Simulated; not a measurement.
ZnNi (P4/mmm), DFT, r2SCAN, PAW with the program's default frozen-core files, scalar-relativistic.

Command: `dft run input.yaml --threads 1 --pin off --max-ram 3072MiB --backend cpu --events-out ev --progress --plain --runs-dir out`

```yaml
crystal:
  lattice:
    - [2.7541809127, 0.0, 0.0]
    - [0.0, 2.7541809127, 0.0]
    - [0.0, 0.0, 3.214]
  atoms:
    - { symbol: Zn, position: [0.5, 0.5, 0.5] }
    - { symbol: Ni, position: [0.0, 0.0, 0.0], spin: 0.37 }
magnetization:
  spin_polarized: true
  initial_magnetization: 0.37
  spin_locking: { lock_magnetization: hard }
kpoints:
  mp_grid: { grid: [12, 12, 10] }
scf:
  occupations: { method: fixed }
  max_iter: 100
  lower_state_search: "off"
hamiltonian:
  xc: r2scan
  pseudopotentials: { kind: paw }
output:
  forces: true
  stress: true
  eigenvalues: true
```

**Question.** How does this run end?

**Answer.** The program refused the input. Fixed occupations need whole electron counts in each spin channel, which a fractional held moment doesn't give.
```
Error: inconsistent input (scf.occupations.method, magnetization.initial_magnetization): a σ = 0 step fill (method: fixed, or a smearing width below the step floor) with lock_magnetization: hard fills the spin channels independently at N_up = (N_el + M)/2 = 15.185 and N_down = (N_el − M)/2 = 14.815 (N_el = 30, M = 0.37) — both must be integers for a σ = 0 step fill; set magnetization.initial_magnetization to an even integer, or use a smearing method with a finite width, such as fermi_dirac
```

Cost: the run behind this (2 atoms in its input) lasted 0.2 s of wall time on one thread of Arm Neoverse V1, with a peak memory of 0.081 GiB. The host was shared, and the program was a development build.
